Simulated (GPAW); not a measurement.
# TaRu (Pm-3m) in GPAW: settings compared

The runs below take TaRu through band structure, equation of state, with PBEsol, LDA.

Program: GPAW 26.7.0. These are calculated values, not measurements. Logs are shortened: lines on timing, memory, paths and dates and some standing lists are left out, and cuts for length are marked. The log counts tension as positive stress, the text compression.

**1. The crystal as given**

It takes space group Pm-3m (No. 221, cubic). The conventional cell has a = 3.187 Å, b = 3.187 Å, c = 3.187 Å, α = 90.00°, β = 90.00°, γ = 90.00°. Ta (site symmetry m-3m) has 8 Ru at 2.76 Å as nearest neighbours. Ru (site symmetry m-3m) has 8 Ta at 2.76 Å as nearest neighbours.

**2. Band structure, PBEsol**

run.py

```python
from ase import Atoms
from ase.dft.bandgap import bandgap
from ase.io import write
from ase.units import GPa
from gpaw import GPAW, PW, setup_paths

setup_paths.insert(0, '.')

atoms = Atoms(['Ta', 'Ru'],
              cell=[[3.187, 0.0, 0.0],
                    [0.0, 3.187, 0.0],
                    [0.0, 0.0, 3.187]],
              scaled_positions=[[0.5, 0.5, 0.5],
                                [0.0, 0.0, 0.0]],
              pbc=True)

calc = GPAW(mode=PW(600),
            xc='PBEsol',
            kpts={'size': (8, 8, 8), 'gamma': True},
            occupations={'name': 'fermi-dirac', 'width': 0.05},
            nbands=28,
            convergence={'density': 1e-05, 'energy': 1e-05},
            maxiter=150,
            txt='gpaw.txt')
atoms.calc = calc
energy = atoms.get_potential_energy()
forces = atoms.get_forces()
stress = atoms.get_stress()
calc.write('gs.gpw')
write('result.traj', atoms)
print(f'Energy: {energy:.6f} eV')
print('Forces (eV/A):')
print(forces.round(4))
print('Stress (GPa):', (stress / GPa).round(3))
print('Fermi level:', round(calc.get_fermi_level(), 4), 'eV')
print(f'Gap: {bandgap(calc)[0]:.4f} eV, direct: {bandgap(calc, direct=True)[0]:.4f} eV')

path = atoms.cell.bandpath('GXMGRX,MR', npoints=60, eps=1e-4)
bs_calc = calc.fixed_density(kpts=path, symmetry='off', nbands=40,
                             convergence={'bands': 'CBM+6.0', 'eigenstates': 1e-6}, txt='bands.txt')
bs = bs_calc.band_structure()
bs.write('bs.json')
print(f'Gap on the path: {bandgap(bs_calc)[0]:.4f} eV')
```

Potentials or basis: PAW data sets generated in the run's folder for this functional, pw.

Command:

```
$ gpaw-setup -f PBEsol Ru Ta
$ OMP_NUM_THREADS=1 python run.py
```

gpaw.txt:

```text
__  _  _
 | _ |_)|_||  |
 |__||  | ||/\| - 26.7.0

Input parameters:
  mode=PW(ecut=600.0),
  convergence={'density': 1e-05, 'energy': 1e-05},
  kpts=MonkhorstPack(size=(8, 8, 8), gamma=True),
  maxiter=150,
  nbands=28,
  occupations=Occupations(name='fermi-dirac', width=0.05),
  xc=XC(name='PBEsol')

Diagonalizing LCAO Hamiltonian
Converting LCAO to pw mode
   .-------.
  /|       |
 * |       |
 | |  Ta   |
 | .-------.
 |/       /
 Ru------*

Atoms  # Å, Bohr magnetons
|   | symbol |        x |        y |        z |    initial magnetic moments |
|---|--------|----------|----------|----------|-----------------------------|
| 0 |     Ta | 1.593500 | 1.593500 | 1.593500 | ( 0.0000,  0.0000,  0.0000) |
| 1 |     Ru | 0.000000 | 0.000000 | 0.000000 | ( 0.0000,  0.0000,  0.0000) |

Unit cell  # Å
| periodic |        x |        y |        z |  lengths |    angles |
|----------|----------|----------|----------|----------|-----------|
|      yes | 3.187000 | 0.000000 | 0.000000 | 3.187000 | 90.000000 |
|      yes | 0.000000 | 3.187000 | 0.000000 | 3.187000 | 90.000000 |
|      yes | 0.000000 | 0.000000 | 3.187000 | 3.187000 | 90.000000 |

Number of symmetries: 48
Symmetry operations  # r_c * U_cc + t_c -> r_c
|    | kind |            matrix            |
|----|------|------------------------------|
|  0 |  E   |  1, 0, 0,  0, 1, 0,  0, 0, 1 |
|  1 |  σ   |  1, 0, 0,  0, 1, 0,  0, 0,-1 |
|  2 |  σ   |  1, 0, 0,  0, 0, 1,  0, 1, 0 |
|  3 |  C4  |  1, 0, 0,  0, 0, 1,  0,-1, 0 |
|  4 |  C4  |  1, 0, 0,  0, 0,-1,  0, 1, 0 |
|  5 |  σ   |  1, 0, 0,  0, 0,-1,  0,-1, 0 |
|  6 |  σ   |  1, 0, 0,  0,-1, 0,  0, 0, 1 |
|  7 |  C2  |  1, 0, 0,  0,-1, 0,  0, 0,-1 |
|  8 |  σ   |  0, 1, 0,  1, 0, 0,  0, 0, 1 |
|  9 |  C2  |  0, 1, 0,  1, 0, 0,  0, 0,-1 |
| 10 |  C3  |  0, 1, 0,  0, 0, 1,  1, 0, 0 |
| 11 |  S6  |  0, 1, 0,  0, 0, 1, -1, 0, 0 |
| 12 |  S6  |  0, 1, 0,  0, 0,-1,  1, 0, 0 |
| 13 |  C3  |  0, 1, 0,  0, 0,-1, -1, 0, 0 |
| 14 |  C4  |  0, 1, 0, -1, 0, 0,  0, 0, 1 |
| 15 |  S4  |  0, 1, 0, -1, 0, 0,  0, 0,-1 |
| 16 |  C3  |  0, 0, 1,  1, 0, 0,  0, 1, 0 |
| 17 |  S6  |  0, 0, 1,  1, 0, 0,  0,-1, 0 |
| 18 |  σ   |  0, 0, 1,  0, 1, 0,  1, 0, 0 |
| 19 |  C4  |  0, 0, 1,  0, 1, 0, -1, 0, 0 |
| 20 |  C2  |  0, 0, 1,  0,-1, 0,  1, 0, 0 |
| 21 |  S4  |  0, 0, 1,  0,-1, 0, -1, 0, 0 |
| 22 |  S6  |  0, 0, 1, -1, 0, 0,  0, 1, 0 |
| 23 |  C3  |  0, 0, 1, -1, 0, 0,  0,-1, 0 |
| 24 |  S6  |  0, 0,-1,  1, 0, 0,  0, 1, 0 |
| 25 |  C3  |  0, 0,-1,  1, 0, 0,  0,-1, 0 |
| 26 |  C4  |  0, 0,-1,  0, 1, 0,  1, 0, 0 |
| 27 |  σ   |  0, 0,-1,  0, 1, 0, -1, 0, 0 |
| 28 |  S4  |  0, 0,-1,  0,-1, 0,  1, 0, 0 |
| 29 |  C2  |  0, 0,-1,  0,-1, 0, -1, 0, 0 |
| 30 |  C3  |  0, 0,-1, -1, 0, 0,  0, 1, 0 |
| 31 |  S6  |  0, 0,-1, -1, 0, 0,  0,-1, 0 |
| 32 |  C4  |  0,-1, 0,  1, 0, 0,  0, 0, 1 |
| 33 |  S4  |  0,-1, 0,  1, 0, 0,  0, 0,-1 |
| 34 |  S6  |  0,-1, 0,  0, 0, 1,  1, 0, 0 |
| 35 |  C3  |  0,-1, 0,  0, 0, 1, -1, 0, 0 |
| 36 |  C3  |  0,-1, 0,  0, 0,-1,  1, 0, 0 |
| 37 |  S6  |  0,-1, 0,  0, 0,-1, -1, 0, 0 |
| 38 |  σ   |  0,-1, 0, -1, 0, 0,  0, 0, 1 |
| 39 |  C2  |  0,-1, 0, -1, 0, 0,  0, 0,-1 |
| 40 |  σ   | -1, 0, 0,  0, 1, 0,  0, 0, 1 |
| 41 |  C2  | -1, 0, 0,  0, 1, 0,  0, 0,-1 |
| 42 |  C2  | -1, 0, 0,  0, 0, 1,  0, 1, 0 |
| 43 |  S4  | -1, 0, 0,  0, 0, 1,  0,-1, 0 |
| 44 |  S4  | -1, 0, 0,  0, 0,-1,  0, 1, 0 |
| 45 |  C2  | -1, 0, 0,  0, 0,-1,  0,-1, 0 |
| 46 |  C2  | -1, 0, 0,  0,-1, 0,  0, 0, 1 |
| 47 |  i   | -1, 0, 0,  0,-1, 0,  0, 0,-1 |

BZ-sampling:
  Number of BZ points: 512
  Number of IBZ points: 35

  Monkhorst-Pack size: [8, 8, 8]
  Monkhorst-Pack shift: [0.0625, 0.0625, 0.0625]

K-points  # in reciprocal-cell coordinates
|     |                                coordinates |     weight |
|-----|--------------------------------------------|------------|
|   0 | (  0.00000000,   0.00000000,   0.00000000) | 0.00195312 |
|   1 | (  0.12500000,   0.00000000,   0.00000000) | 0.01171875 |
|   2 | (  0.12500000,   0.12500000,   0.00000000) | 0.02343750 |
|   3 | (  0.12500000,   0.12500000,   0.12500000) | 0.01562500 |
|   4 | (  0.25000000,   0.00000000,   0.00000000) | 0.01171875 |
|   5 | (  0.25000000,   0.12500000,   0.00000000) | 0.04687500 |
|   6 | (  0.25000000,   0.12500000,   0.12500000) | 0.04687500 |
|   7 | (  0.25000000,   0.25000000,   0.00000000) | 0.02343750 |
|   8 | (  0.25000000,   0.25000000,   0.12500000) | 0.04687500 |
|   9 | (  0.25000000,   0.25000000,   0.25000000) | 0.01562500 |
| ... |                                            |            |
|  34 | (  0.50000000,   0.50000000,   0.50000000) | 0.00195312 |

Plane wave coefficients: 1108
Cutoff: 600.0 eV

Spin-components: 1 (collinear spins)
Bands:           28
Projectors:      12
Spin-degeneracy: 2
Datatype:        complex128

Parallelization:
  kpt:    1
  domain: 1
  band:   1

Density:
  Valence electrons: 29.0
  Components: 1
  Grid points: [20 20 20]
  Charge: 0.0  # |e|

Potential:
  Grid points: [20 20 20]

species:
  Ta:
    name:    Tantalum
    Z:       73.0
    valence: 13
    core:    60
    charge:  0.0  # [|e|]
    compensation charges:
      type: gauss
      rc: 0.42  # [Å]
      lmax: 2
    cutoffs:
      filter: 2.36  # [Å]
      core: 3.45  # [Å]
    projectors
    | kind |    occ | energy [eV] | rcut [Å] |
    |------|--------|-------------|----------|
    |   5s |  2.000 |     -72.818 |    1.365 |
    |   6s |  2.000 |      -5.457 |    1.365 |
    |   5p |  6.000 |     -39.444 |    1.349 |
    |   6p |  0.000 |      -1.369 |    1.349 |
    |   5d |  3.000 |      -3.632 |    1.307 |
    |    d |        |      23.579 |    1.307 |

    Using partial waves for Ta as LCAO basis

  Ru:
    name:    Ruthenium
    Z:       44.0
    valence: 16
    core:    28
    charge:  0.0  # [|e|]
    compensation charges:
      type: gauss
      rc: 0.39  # [Å]
      lmax: 2
    cutoffs:
      filter: 2.16  # [Å]
      core: 1.30  # [Å]
    projectors
    | kind |    occ | energy [eV] | rcut [Å] |
    |------|--------|-------------|----------|
    |   4s |  2.000 |     -76.260 |    1.281 |
    |   5s |  1.000 |      -4.265 |    1.281 |
    |   4p |  6.000 |     -46.387 |    1.286 |
    |   5p |  0.000 |      -0.866 |    1.286 |
    |   4d |  7.000 |      -5.218 |    1.254 |
    |    d |        |      21.994 |    1.254 |

    Using partial waves for Ru as LCAO basis

Reference energy: -547228.179055  # eV

eigensolver:
  PPCG
  Converge bands: occupied
  niter=2

density mixing:
  MSR1-Mixer
  Pratt-step length: 0.05
  Maximum mixing coefficient: 0.75
  Old densities: 10
  SVD Regularization: 0.005
  Good broyden scale: 1.0
  Trust region scale: 1.0
  Backstep threshold: 4.0
  History deletion threshold: 6.0
  Fourier metric: weight=20.0, sigma=0.015

occupation numbers:
  Fermi-Dirac:
    width: 0.0500  # eV

poisson solver:
  ecut: 4800.0  # eV

xc functional:
  name: PBEsol with 2 nearest neighbor stencil

convergence criteria:
- Maximum integral of absolute [dens]ity change: 1e-05 electrons / valence electron
- Maximum [total energy] change in last 3 cyles: 1e-05 eV / valence electron
- Maximum integral of absolute [eigenst]ate change: 4e-08 eV^2 / valence electron
maximum number of iterations: 150

SCF iterations
|iter     | |      energy | eigst |  dens |
|---------|-|-------------|-------|-------|
|iter:   1| |  -22.816490 | +0.11 |       |
|iter:   2| |  -22.280043 | -2.63 | -1.06 |
|iter:   3| |  -21.648627 | -2.21 | -1.15 |
|iter:   4| |  -21.458411 | -2.34 | -1.44 |
|iter:   5| |  -21.447127 | -3.49 | -1.86 |
|iter:   6| |  -21.447920 | -4.17 | -2.29 |
|iter:   7| |  -21.447820 | -5.77 | -2.93 |
|iter:   8| |  -21.447820c| -7.82c| -3.91 |
|iter:   9| |  -21.447822c| -7.90c| -4.32 |
|iter:  10| |  -21.447822c| -8.99c| -5.20c|

Converged in 10 steps
Energy contributions relative to reference atoms: (reference = -547228.179055)

Energy contributions:
  Kinetic:          -3.974593
  Coulomb:          -1.942615
  Zero:             -0.402266
  External:          0.000000
  Xc:              -15.114799
  Entropy:          -0.027096
  Spinorbit:         0.000000
  ----------------------------
  Free energy:     -21.461370
  Extrapolated:    -21.447822

dipole moment: (-11.153263, -11.153263, -11.153263)  # |e|*Ang

Fermi level: 12.889
Eigenvalues  # (at kpt = [0.000, 0.000, 0.000])
| band index |      eig [eV] | occ [0-2] |
|------------|---------------|-----------|
|          0 |       -60.155 |     2.000 |
|        ... |               |           |
|          6 |       -22.153 |     2.000 |
|          7 |       -22.153 |     2.000 |
|          8 |         4.142 |     2.000 |
|          9 |         7.117 |     2.000 |
|         10 |         7.117 |     2.000 |
|         11 |        10.591 |     2.000 |
[... 8 lines left out ...]
|         20 |        20.839 |     0.000 |
|         21 |        20.839 |     0.000 |
|        ... |               |           |
|         27 |        32.460 |     0.000 |

No gap
No difference between direct/indirect transitions

Forces  # eV/Ang
|        x |        y |        z |
|----------|----------|----------|
|  0.00000 | -0.00000 |  0.00000 |  # Ta   0
| -0.00000 |  0.00000 | -0.00000 |  # Ru   1

Stress tensor  # eV/Ang^3
|        x |        y |        z |
|----------|----------|----------|
| 0.065936 | 0.000000 | 0.000000 |
| 0.000000 | 0.065936 | 0.000000 |
| 0.000000 | 0.000000 | 0.065936 |

# Writing to gs.gpw (mode='')
```

It took 34 s on 1 thread of Arm Neoverse V2, shared host; peak memory 0.24 GiB.

What came out:

```
Free energy             : -21.4614 eV
Pressure                : -10.6 GPa
Band gap along the path : none (metal or under the smearing width)
```

Levels at the corners of the path, in eV from the Fermi level:
```
point  band 10  band 11  band 12  band 13  band 14  band 15  band 16  band 17  band 18  band 19
    Γ    -5.77    -5.77    -2.30    -2.30    -2.30     0.97     0.97     3.97     3.97     3.97
    X    -4.65    -3.78    -2.32    -2.30    -2.30    -1.33    -0.03    -0.03     0.78     2.24
    M    -5.83    -3.96    -3.96    -0.36     0.08     0.51     0.51     1.59     3.98     4.25
    Γ    -5.77    -5.77    -2.30    -2.30    -2.30     0.97     0.97     3.97     3.97     3.97
    R    -3.67    -3.67    -2.90    -2.90    -2.90    -0.28    -0.28     4.16     4.16     6.93
    X    -4.65    -3.78    -2.32    -2.30    -2.30    -1.33    -0.03    -0.03     0.78     2.24
    M    -5.83    -3.96    -3.96    -0.36     0.08     0.51     0.51     1.59     3.98     4.25
    R    -3.67    -3.67    -2.90    -2.90    -2.90    -0.28    -0.28     4.16     4.16     6.93
```

Caveat: spin-orbit coupling is left out, which moves the levels of the heavy elements.

**3. Band structure, LDA**

run.py, as its differences from that of step 2:

```diff
@@ -4,5 +4,3 @@
 from ase.units import GPa
-from gpaw import GPAW, PW, setup_paths
-
-setup_paths.insert(0, '.')
+from gpaw import GPAW, PW
 
@@ -17,3 +15,3 @@
 calc = GPAW(mode=PW(600),
-            xc='PBEsol',
+            xc='LDA',
             kpts={'size': (8, 8, 8), 'gamma': True},
```

Potentials or basis: the program's PAW data sets (release 1.2.1) made for this functional, pw.

Command:

```
$ OMP_NUM_THREADS=1 python run.py
```

Run time: 30 s. Hardware: 1 thread of Arm Neoverse V2, shared host; peak memory 0.24 GiB.

The run converged. Its results:

```
Free energy             : -22.3056 eV
Pressure                : -16.2 GPa
Band gap along the path : none (metal or under the smearing width)
```

Levels at the corners of the path, in eV from the Fermi level:
```
point  band 10  band 11  band 12  band 13  band 14  band 15  band 16  band 17  band 18  band 19
    Γ    -5.74    -5.74    -2.29    -2.29    -2.29     0.97     0.97     3.95     3.95     3.95
    X    -4.60    -3.76    -2.31    -2.27    -2.27    -1.31    -0.04    -0.04     0.79     2.21
    M    -5.80    -3.95    -3.95    -0.35     0.07     0.60     0.60     1.58     3.94     4.25
    Γ    -5.74    -5.74    -2.29    -2.29    -2.29     0.97     0.97     3.95     3.95     3.95
    R    -3.63    -3.63    -2.88    -2.88    -2.88    -0.28    -0.28     4.11     4.11     6.87
    X    -4.60    -3.76    -2.31    -2.27    -2.27    -1.31    -0.04    -0.04     0.79     2.21
    M    -5.80    -3.95    -3.95    -0.35     0.07     0.60     0.60     1.58     3.94     4.25
    R    -3.63    -3.63    -2.88    -2.88    -2.88    -0.28    -0.28     4.11     4.11     6.87
```

Caveat: spin-orbit coupling is left out, which moves the levels of the heavy elements.

**4. Equation of state, LDA**

run.py

```python
from ase import Atoms
from ase.eos import EquationOfState
from ase.io import Trajectory
from ase.units import GPa
from gpaw import GPAW, PW

atoms = Atoms(['Ta', 'Ru'],
              cell=[[3.187, 0.0, 0.0],
                    [0.0, 3.187, 0.0],
                    [0.0, 0.0, 3.187]],
              scaled_positions=[[0.5, 0.5, 0.5],
                                [0.0, 0.0, 0.0]],
              pbc=True)

traj = Trajectory('eos.traj', 'w')
volumes, energies = [], []
for x in [0.94, 0.96, 0.98, 1.0, 1.02, 1.04, 1.06]:
    a = atoms.copy()
    a.set_cell(atoms.cell * x**(1 / 3), scale_atoms=True)
    calc = GPAW(mode=PW(600),
                xc='LDA',
                kpts={'size': (8, 8, 8), 'gamma': True},
                occupations={'name': 'fermi-dirac', 'width': 0.05},
                nbands=28,
                convergence={'density': 1e-05, 'energy': 1e-05},
                maxiter=150,
                txt=f'eos-{x:.2f}.txt')
    a.calc = calc
    energies.append(a.get_potential_energy(force_consistent=True))
    volumes.append(a.get_volume())
    p = -a.get_stress()[:3].mean() / GPa
    calc.write(f'eos-{x:.2f}.gpw')
    traj.write(a)
    print(f'{x:.2f} {volumes[-1]:10.4f} A^3 {energies[-1]:14.6f} eV {p:9.3f} GPa', flush=True)

v0, e0, B = EquationOfState(volumes, energies, eos='birchmurnaghan').fit()
print(f'V0 = {v0:.4f} A^3, E0 = {e0:.6f} eV, B0 = {B / GPa:.2f} GPa')
```

Command:

```
$ OMP_NUM_THREADS=1 python run.py
```

It took 1.9 min on 1 thread of Arm Neoverse V2, shared host; peak memory 0.19 GiB.

It converged, with:

| Property | Result |
| --- | --- |
| Equilibrium volume | 15.17 Å³/atom (rough: see the caveat) |
| Bulk modulus | 283 GPa (rough) |

Energy against volume, from the lowest point:
```
volume (Å³/atom)  energy (meV/atom)
          15.214               0.00
          15.538               7.60
          15.861              25.87
          16.185              53.77
          16.509              90.20
          16.833             134.28
          17.156             185.18
```

Caveat: the minimum lies near or beyond the end of the volumes run.

**5. The reference run**

An earlier run on the cell as given: functional PBEsol; potentials or basis PAW data sets generated in the run's folder for this functional; cutoff 600 eV; basis pw; k mesh 8 × 8 × 8; occupations fermi-dirac, width 0.05 eV; no spin polarisation.

* Pressure: -10.6 GPa
* Band gap on the k mesh: none (metal or under the smearing width)

**6. Overview**

```tsv
task	level	potentials or basis	band path	band points	pressure (GPa)
band structure	PBEsol	PAW data sets generated in the run's folder for this functional, pw	GXMGRX,MR	60	-10.6
band structure	LDA	the program's PAW data sets (release 1.2.1) made for this functional, pw	GXMGRX,MR	60	-16.2
equation of state	LDA	the program's PAW data sets (release 1.2.1) made for this functional, pw	-	-	-
single point	PBEsol	PAW data sets generated in the run's folder for this functional, pw	-	-	-10.6
```

Alike in all rows: no spin polarisation; cell as given; k mesh 8 × 8 × 8; cutoff (eV) 600; smearing fermi-dirac 0.05 eV.

Caveats: spin-orbit coupling is left out, which moves the levels of the heavy elements (some runs); the minimum lies near or beyond the end of the volumes run (some runs).

Absolute energies hang on the potentials; compare differences alone.
